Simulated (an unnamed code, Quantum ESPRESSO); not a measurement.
This is a calculation of Fe for the unnamed code. Atoms were shifted at random by some hundredths of an Å from the given cell, which wasn't relaxed again for these runs. This isn't the form of Fe at room conditions, which is bcc.

File input.yaml:

```yaml
crystal:
  lattice:
    - [2.4153734936, 0.0, 0.0]
    - [1.2012560615, 2.3586740141, 0.0]
    - [0.0072576999, -0.0001609533, 4.2730867543]
  atoms:
    - { symbol: Fe, position: [0.131239, 0.239002, 0.254766], spin: 3.0 }
    - { symbol: Fe, position: [0.861374, 0.804319, 0.749047], spin: 3.0 }
kpoints:
  mp_grid: { grid: [12, 11, 6] }
scf:
  occupations: { method: fermi_dirac, width: 0.05 }
hamiltonian:
  xc: pbesol
  pseudopotentials: { kind: all_electron, lapw: { basis_error: 0.001 } }
magnetization:
  spin_polarized: true
output:
  forces: true
  stress: true
  eigenvalues: true
  populations: true
```

Potentials or basis: all-electron LAPW, scalar-relativistic.

Launch:

```console
$ dft run input.yaml --threads 2 --pin off --max-ram 6144MiB --backend cpu --events-out ev --progress --plain --runs-dir out
```

Problem. Set up the same calculation for Quantum ESPRESSO 7.5. Potentials or basis there: GBRV 1.5 PBEsol, cutoff 762 eV.

Solution. As run (cutoffs and basis follow the program's own potentials, and thresholds, step limits or extra output files can differ):

File pw.in:

```
&CONTROL
  calculation = 'scf'
  prefix = 'pwscf'
  outdir = './tmp'
  pseudo_dir = './pseudo'
  tprnfor = .true.
  tstress = .true.
  disk_io = 'nowf'
/
&SYSTEM
  ibrav = 0
  nat = 2
  ntyp = 1
  ecutwfc = 56
  ecutrho = 448
  nbnd = 27
  occupations = 'smearing'
  smearing = 'fd'
  degauss = 0.00367493
  nspin = 2
  starting_magnetization(1) = 0.1875
/
&ELECTRONS
  conv_thr = 4d-10
  electron_maxstep = 120
  mixing_beta = 0.3
/
ATOMIC_SPECIES
Fe    55.8450 fe_pbesol_v1.5.uspp.F.UPF
CELL_PARAMETERS angstrom
   2.4153734936    0.0000000000    0.0000000000
   1.2012560615    2.3586740141    0.0000000000
   0.0072576999   -0.0001609533    4.2730867543
ATOMIC_POSITIONS crystal
Fe     0.1312390000    0.2390020000    0.2547660000
Fe     0.8613740000    0.8043190000    0.7490470000
K_POINTS automatic
12 11 6 0 0 0
```

Potentials or basis: GBRV 1.5 PBEsol.

Run with:

```console
$ OMP_NUM_THREADS=1 mpirun -n 2 pw.x -nk 2 -in pw.in > pw.out
```

Both were run:

|  | unnamed code | Quantum ESPRESSO |
| --- | --- | --- |
| Pressure | -11.8 GPa | -10.4 GPa |
| Largest force | 0.223 eV/Å | 0.222 eV/Å |
| Net moment | 5.02 μB per cell | 5.15 μB per cell |
| Absolute moment | 5.19 μB per cell | 5.33 μB per cell |
| Energy over the undisturbed cell | 0.9 meV/atom | 0.1 meV/atom |

Where the unnamed code's input types no cutoff or centring, it takes its own default and a Γ-centred mesh.

The magnetic state is the one that the start led to; the real crystal's order can differ.

The cell lies far from this level's equilibrium.

Pressure is positive in compression.

Wall times with 2 atoms in the input: PBEsol single point in the unnamed code, 84 s on 2 threads, on Arm Neoverse V2. The hosts were shared with other jobs. The unnamed code was a development build.
